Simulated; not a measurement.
BN with Mn replacing B: field gradients at two levels of theory

Cell: a supercell of BN (zinc blende type, F-43m) built from a computed structure from the Materials Project (it need not be an observed phase), with the ions relaxed around the defect (PBE).

```xyz
54
Lattice="0.0000 5.4390 5.4390 5.4390 0.0000 5.4390 5.4390 5.4390 0.0000" Properties=species:S:1:pos:R:3 pbc="T T T"
Mn    0.0000    0.0000    0.0000
B     1.8339    1.8339    0.0135
B     3.6051    3.6051    0.0135
B     1.8339    0.0135    1.8339
B     3.6272    1.8118    1.8118
B     5.4255    3.6051    1.8339
B     3.6051    0.0135    3.6051
B     5.4255    1.8339    3.6051
B     7.2510    3.6270    3.6270
B     0.0135    1.8339    1.8339
B     1.8118    3.6272    1.8118
B     3.6051    5.4255    1.8339
B     1.8118    1.8118    3.6272
B     3.6272    3.6272    3.6272
B     5.4390    5.4390    3.6251
B     3.6051    1.8339    5.4255
B     5.4390    3.6251    5.4390
B     7.2529    5.4390    5.4390
B     0.0135    3.6051    3.6051
B     1.8339    5.4255    3.6051
B     3.6270    7.2510    3.6270
B     1.8339    3.6051    5.4255
B     3.6251    5.4390    5.4390
B     5.4390    7.2529    5.4390
B     3.6270    3.6270    7.2510
B     5.4390    5.4390    7.2529
B     7.2510    7.2510    7.2510
N     1.0176    1.0176    1.0176
N     2.7195    2.7195    0.9055
N     4.4214    4.4214    1.0176
N     2.7195    0.9055    2.7195
N     4.5335    2.7195    2.7195
N     6.3435    4.5345    2.7197
N     4.4214    1.0176    4.4214
N     6.3435    2.7197    4.5345
N     8.1584    4.5345    4.5345
N     0.9055    2.7195    2.7195
N     2.7195    4.5335    2.7195
N     4.5345    6.3435    2.7197
N     2.7195    2.7195    4.5335
N     4.5323    4.5323    4.5323
N     6.3457    6.3457    4.5323
N     4.5345    2.7197    6.3435
N     6.3457    4.5323    6.3457
N     8.1584    6.3435    6.3435
N     1.0176    4.4214    4.4214
N     2.7197    6.3435    4.5345
N     4.5345    8.1584    4.5345
N     2.7197    4.5345    6.3435
N     4.5323    6.3457    6.3457
N     6.3435    8.1584    6.3435
N     4.5345    4.5345    8.1584
N     6.3435    6.3435    8.1584
N     8.1585    8.1585    8.1585
```

Sites (sets of like atoms) are named by element and the number of their first atom in this list.

First run. All values are calculated (DFT, PBE, plane waves and PAW, scalar-relativistic, collinear spin, 420 eV cutoff, Γ-centred 3×3×3 k-points, Fermi–Dirac smearing 0.01 eV), not measured. Start moments as typed (μB): 4 on each Mn, none on the rest.

```tsv
site	atom	V_zz (10²¹ V/m²)	η	m (μB)
Mn	1	0.00	–	0.00
B2	2	0.25	0.34	0.00
B6	6	0.25	0.34	0.00
B5	5	-0.031	0.00	0.00
B15	15	-0.038	0.52	0.00
N28	28	-2.40	0.00	0.00
N29	29	-0.92	0.02	0.00
N32	32	-0.92	0.02	0.00
N33	33	0.26	0.51	0.00
N36	36	0.26	0.51	0.00
N41	41	0.055	0.00	0.00
```

Second run. The same atoms and settings, except that a Hubbard term is added (U = 3.9 eV on Mn d).

(1) Given the first result, estimate the second.

## Answers

(1) 

| site | atom | V_zz | η | change of V_zz | m (μB) |
| --- | --- | --- | --- | --- | --- |
| Mn | 1 | 0.64 | 0.00 | +0.64 | 2.90 |
| B2 | 2 | 0.22 | 0.69 | -0.03 | 0.01 |
| B6 | 6 | 0.22 | 0.71 | -0.03 | 0.01 |
| B5 | 5 | -0.030 | 0.30 | 0.00 | 0.00 |
| B15 | 15 | -0.041 | 0.39 | 0.00 | 0.00 |
| N28 | 28 | -3.36 | 0.04 | -0.96 | -0.01 |
| N29 | 29 | -0.82 | 0.00 | +0.10 | 0.00 |
| N32 | 32 | -0.97 | 0.01 | -0.05 | 0.00 |
| N33 | 33 | 0.28 | 0.74 | +0.02 | 0.00 |
| N36 | 36 | 0.26 | 0.71 | 0.00 | 0.00 |
| N41 | 41 | 0.062 | 0.06 | +0.01 | 0.00 |

The largest change of V_zz is on N28, from -2.40 to -3.36. In per cent, |V_zz| changes by +40 on N (all sites that start above 2). Where |V_zz| stays above 0.1, η moves most on B6, from 0.34 to 0.71. Sites with |V_zz| of 0.02 or less aren't listed. The absolute magnetisation of the cell goes from 0.0 to 4.3 μB.

The defect repeats with the cell of 54 atoms, so it feels its images: sites between two images don't show the values beside a lone defect, and zeros or small values of η there can come from the images' arrangement.
For the first run: The relaxation keeps the site symmetry -43m of the start, so the impurity can't leave its site; a start off the site could end lower. With a gap of 0.9 eV on this mesh, small gradients can still move by 0.1 × 10²¹ V/m² or more as the k-mesh gets denser. The cell keeps the host's lattice, where the PBE pressure is 10 GPa. The start moments die out, and the run ends without spin.
For the second run: The relaxation keeps the site symmetry -43m of the start, so the impurity can't leave its site; a distortion that would localise the partly filled state isn't explored. The defect cell has no gap above 0.1 eV on its mesh, so the values can hang on the smearing and the k-mesh. The electronic state that the run reached has lower symmetry than the atoms (orbital or charge order), so like atoms can differ and cubic sites can carry a gradient. The cell keeps the host's lattice, where the PBE+U pressure is 13 GPa.

Of two timed runs behind this (inputs of 54 atoms), the shorter took 5.6 min of wall time and the longer 14 min, on one thread of Arm Neoverse V2. Launch command: `dft run input.yaml --threads 1 --pin off --max-ram 3072MiB --backend cpu --events-out ev --progress --plain --runs-dir out`. The machines were shared with other jobs. The program was a development build.
